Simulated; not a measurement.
ScAg2: convergence with ecutfock ratio

The system is ScAg2.

```
Ag Sc
1.0
    -1.76913    1.76913    4.46321
     1.76913   -1.76913    4.46321
     1.76913    1.76913   -4.46321
Ag Sc
2 1
Direct
  0.33336 0.33336 0.00000
  0.66664 0.66664 0.00000
  0.00000 0.00000 0.00000
```

The cell comes from a database or a generator and needn't be the stable form of this composition.

* Program: an electronic-structure code
* Task: convergence study
* Functional: HSE06
* Potentials or basis: built-in PAW
* Cutoff: 420 eV
* Density cutoff: 1680 eV
* k mesh: 6 × 6 × 6
* Occupations: fermi-dirac, width 0.1 eV
* Spin: no spin polarisation

These are the settings of the first run; the series varies ecutfock ratio, with any setting tied to it.

Hardware: 2 threads of Intel(R) Xeon(R) Platinum 8559C (Emerald Rapids), on a shared host.

```
ecutfock ratio  energy less the tightest run, at zero smearing (meV/atom)  SCF cycles  CPU time (s)  peak memory (GiB)
             1                                                      80.10          21            58                1.9
             2                                                       0.13          22            67                2.2
             3                                                       0.00          22            75                2.4
             4                                                       0.00          22            72                2.4
```

Against the tightest run, the energy stays within 1 meV/atom from 2 on. The tightest run that finished is the yardstick and may itself not be fully converged.

Caveat, for the tightest run too: the k mesh is coarse (spacing up to 0.42 Å⁻¹), so the values aren't converged, least of all with exact exchange.
